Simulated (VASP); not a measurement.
# CdO (Fm-3m) in VASP: phonons with PBE+D3(BJ)

Aim: the phonons of CdO with PBE+D3(BJ).

All numbers are computed with VASP 6.6.1; they aren't measurements. Logs are shortened: lines on timing, memory, paths and dates and some standing lists are left out, and cuts for length are marked.

## (1) The cell of the first run

Symmetry: Fm-3m, No. 225, cubic system. The conventional cell has a = 4.726 Å, b = 4.726 Å, c = 4.726 Å, α = 90.00°, β = 90.00°, γ = 90.00°. Within 3.1 Å of Cd (site symmetry m-3m) lie 6 O at 2.36 Å. O (site symmetry m-3m) has 6 Cd at 2.36 Å within 3.1 Å.

## (2) Phonons, PBE+D3(BJ)

The input, INCAR:

```
SYSTEM = CdO
ALGO = Normal
EDIFF = 1E-8
ENCUT = 520
GGA = PE
IBRION = 6
ISIF = 2
ISMEAR = 1
IVDW = 12
LASPH = .TRUE.
LCHARG = .FALSE.
LREAL = .FALSE.
LWAVE = .FALSE.
NBANDS = 16
NELM = 80
NFREE = 2
NSW = 1
POTIM = 0.015
PREC = Accurate
SIGMA = 0.15
```

The input, KPOINTS:

```
k-points
0
G
  16 16 16
  0 0 0
```

The input, POSCAR:

```
CdO
1.0
    0.0000000000      2.3631629372      2.3631629372
    2.3631629372      0.0000000000      2.3631629372
    2.3631629372      2.3631629372      0.0000000000
Cd O
1 1
Direct
    0.0000000000      0.0000000000      0.0000000000
    0.5000000000      0.5000000000      0.5000000000
```

Potentials or basis: VASP PAW PBE potentials, release 64 (Cd, O).

On the command line:

```sh
cat potpaw_PBE.64/Cd/POTCAR potpaw_PBE.64/O/POTCAR > POTCAR
mpirun -np 1 vasp_std > vasp.out
```

OUTCAR:

```text
SYSTEM = CdO
   EDIFF = 1E-8
   ENCUT = 520
   GGA = PE
   IBRION = 6
   ISIF = 2
   ISMEAR = 1
   IVDW = 12
   LASPH = .TRUE.
   LREAL = .FALSE.
   NELM = 80
   NFREE = 2
   NSW = 1
   POTIM = 0.015
   PREC = Accurate
 IVDW          = 12

 ion  position               nearest neighbor table
   1  0.000  0.000  0.000-   2 2.36   2 2.36   2 2.36   2 2.36   2 2.36   2 2.36
   2  0.500  0.500  0.500-   1 2.36   1 2.36   1 2.36   1 2.36   1 2.36   1 2.36

  LATTYP: Found a face centered cubic cell.
 ALAT       =     4.7263258744

  Lattice vectors:

 A1 = (   0.0000000000,   2.3631629372,   2.3631629372)
 A2 = (   2.3631629372,   0.0000000000,   2.3631629372)
 A3 = (   2.3631629372,   2.3631629372,   0.0000000000)

Analysis of symmetry for initial positions (statically):
=====================================================================
 Subroutine PRICEL returns:
 Original cell was already a primitive cell.

 Routine SETGRP: Setting up the symmetry group for a
 face centered cubic supercell.

 Subroutine GETGRP returns: Found 48 space group operations
 (whereof 48 operations were pure point group operations)
 out of a pool of 48 trial point group operations.

The static configuration has the point symmetry O_h .

Analysis of symmetry for dynamics (positions and initial velocities):
=====================================================================
 Subroutine PRICEL returns:
 Original cell was already a primitive cell.

 Routine SETGRP: Setting up the symmetry group for a
 face centered cubic supercell.

 Subroutine GETGRP returns: Found 48 space group operations
 (whereof 48 operations were pure point group operations)
 out of a pool of 48 trial point group operations.

The dynamic configuration has the point symmetry O_h .

 Subroutine INISYM returns: Found 48 space group operations
 (whereof 48 operations are pure point group operations),
 and found     1 'primitive' translations

----------------------------------------------------------------------------------------

                                     Primitive cell

  volume of cell :      26.3944

[... 120 lines left out ...]
 non-spin polarized calculation
 Methfessel and Paxton  Order N= 1 SIGMA  =   0.15
  energy-cutoff  :      520.00
  volume of cell :       26.39
 maximum number of plane-waves:       725
 NGX is ok and might be reduce to    28
   NGX = 13   NGY = 13   NGZ = 13

--------------------------------------- Ionic step        1  -------------------------------------------

 number of electron      17.9999999 magnetization

 Free energy of the ion-electron system (eV)
  ---------------------------------------------------
  ext. energy  EPLUGINS =         0.00000000
  ---------------------------------------------------
  free energy    TOTEN  =        -7.71327192 eV

  energy without entropy =       -7.71506507  energy(sigma->0) =       -7.71386964

------------------------ aborting loop because EDIFF is reached ----------------------------------------

 Edisp (eV)   -0.57780

 E8    (eV) :    -0.2320
[... 151 lines left out ...]
--------------------------------------- Ionic step        5  -------------------------------------------

 number of electron      17.9999999 magnetization

 Free energy of the ion-electron system (eV)
  ---------------------------------------------------
  ext. energy  EPLUGINS =         0.00000000
  ---------------------------------------------------
  free energy    TOTEN  =        -7.71287093 eV

  energy without entropy =       -7.71466599  energy(sigma->0) =       -7.71346928

 E-fermi :   1.9084     XC(G=0): -11.6005

 val. band max:        1.8758558374   @ k =   0.5000   0.0000   0.0000
 cond. band min:       1.9628375407   @ k =   0.0625   0.0000   0.0000
 fundamental gap:      0.0869817033
 Fermi energy:         1.9084065134

 k-point     1 :       0.0000    0.0000    0.0000
  band No.  band energies     occupation
      1     -15.3639      2.00000
      2      -4.7987      2.00000
      3      -4.7987      2.00000
      4      -4.7984      2.00000
      5      -4.5043      2.00000
      6      -4.5033      2.00000
[... 433 lines left out ...]
      3      -4.7899      2.00000
      4      -4.7704      2.00000
      5      -4.6238      2.00000
      6      -4.5198      2.00000
[... 8 lines left out ...]
     15      18.9069      0.00000
     16      20.8621      0.00000

 [... further k-points ...]

------------------------ aborting loop because EDIFF is reached ----------------------------------------

 Edisp (eV)   -0.57780

 E8    (eV) :    -0.2320
[... 25 lines left out ...]
  FREE ENERGIE OF THE ION-ELECTRON SYSTEM (eV)
  ---------------------------------------------------
  free  energy   TOTEN  =        -8.2906720153 eV

  energy  without entropy=       -8.2924670786  energy(sigma->0) =       -8.29127037

 INTERNAL STRAIN TENSORS FROM DISPLACED ATOMS
 ============================================

 INTERNAL STRAIN TENSOR FOR ION    1 for displacements in x,y,z  (eV/Angst):
          X           Y           Z          XY          YZ          ZX
  --------------------------------------------------------------------------------
  x     0.00000     0.00000     0.00000     0.00000     0.00000     0.00000
  y     0.00000     0.00000     0.00000     0.00000     0.00000     0.00000
  z     0.00000     0.00000     0.00000     0.00000     0.00000     0.00000

 INTERNAL STRAIN TENSOR FOR ION    2 for displacements in x,y,z  (eV/Angst):
          X           Y           Z          XY          YZ          ZX
  --------------------------------------------------------------------------------
  x     0.00000     0.00000     0.00000     0.00000     0.00000     0.00000
  y     0.00000     0.00000     0.00000     0.00000     0.00000     0.00000
  z     0.00000     0.00000     0.00000     0.00000     0.00000     0.00000

 Eigenvectors and eigenvalues of the dynamical matrix
 ----------------------------------------------------

   1 f  =    7.881616 THz    49.521655 2PiTHz  262.902418 cm-1    32.595731 meV
             X         Y         Z           dx          dy          dz
      0.000000  0.000000  0.000000    -0.353302   -0.000000   -0.000000
      2.363163  2.363163  2.363163     0.935509   -0.000000   -0.000000
[... 21 lines left out ...]
   6 f/i=    0.002649 THz     0.016646 2PiTHz    0.088369 cm-1     0.010956 meV
             X         Y         Z           dx          dy          dz
      0.000000  0.000000  0.000000     0.017493    0.130388    0.926213
      2.363163  2.363163  2.363163     0.006606    0.049242    0.349791

 ELASTIC MODULI CONTR FROM IONIC RELAXATION (kBar)
 Direction    XX          YY          ZZ          XY          YZ          ZX
 --------------------------------------------------------------------------------
 XX           0.0000      0.0000      0.0000      0.0000      0.0000      0.0000
 YY           0.0000      0.0000      0.0000      0.0000      0.0000      0.0000
 ZZ           0.0000      0.0000      0.0000      0.0000      0.0000      0.0000
 XY           0.0000      0.0000      0.0000      0.0000      0.0000      0.0000
 YZ           0.0000      0.0000      0.0000      0.0000      0.0000      0.0000
 ZX           0.0000      0.0000      0.0000      0.0000      0.0000      0.0000
 --------------------------------------------------------------------------------
```

OSZICAR:

```text
N       E                     dE             d eps       ncg     rms          rms(c)
DAV:   1     0.112896220199E+03    0.11290E+03   -0.10474E+04  4944   0.115E+03
DAV:   2    -0.629421431441E+01   -0.11919E+03   -0.10934E+03  5280   0.286E+02
DAV:   3    -0.952421635879E+01   -0.32300E+01   -0.32249E+01  5576   0.518E+01
DAV:   4    -0.953162467583E+01   -0.74083E-02   -0.74082E-02  5912   0.242E+00
[... 45 lines left out ...]
DAV:   4    -0.771286968304E+01    0.13074E-04   -0.13440E-04 14088   0.946E-02    0.185E-02
DAV:   5    -0.771287100949E+01   -0.13265E-05   -0.10661E-05 12128   0.258E-02    0.120E-02
DAV:   6    -0.771287091098E+01    0.98515E-07   -0.13123E-06 14512   0.121E-02    0.158E-03
DAV:   7    -0.771287092452E+01   -0.13543E-07   -0.33839E-07 13088   0.470E-03    0.825E-04
DAV:   8    -0.771287092689E+01   -0.23724E-08   -0.11697E-08 11024   0.922E-04
   5 F= -.82906720E+01 E0= -.82912704E+01  d E =0.179506E-02
```

stdout:

```text
POSCAR found type information on POSCAR CdO
 POSCAR found :  2 types and       2 ions
 scaLAPACK will be used
 LDA part: xc-table for (Slater+PW92), standard interpolation
 POSCAR, INCAR and KPOINTS ok, starting setup
 FFT: planning ... GRIDC
 FFT: planning ... GRID_SOFT
 FFT: planning ... GRID
 WAVECAR not read
 entering main loop
 Found     2 degrees of freedom:
 Finite differences POTIM= 0.01500 DOF=   2
 bond charge predicted
 Finite differences progress:
 bond charge predicted
 Finite differences progress:
 bond charge predicted
 Finite differences progress:
 bond charge predicted
 Finite differences progress:
```

Run time: 8.6 min. Hardware: 1 thread of Intel Xeon Platinum 8259CL at 2.50GHz (Skylake/Cascade Lake), shared host; peak memory 0.36 GiB.

What came out:

* Highest phonon frequency at Γ, LO-TO splitting left out: 263 cm⁻¹
* Dispersion energy per atom: -0.289 eV

Phonon frequencies in cm⁻¹ (negative: imaginary):
```
              q point        frequencies
(0.000, 0.000, 0.000)  0 0 0 263 263 263
```

Caveat: the cell stands under pressure or tension, which shifts response properties.
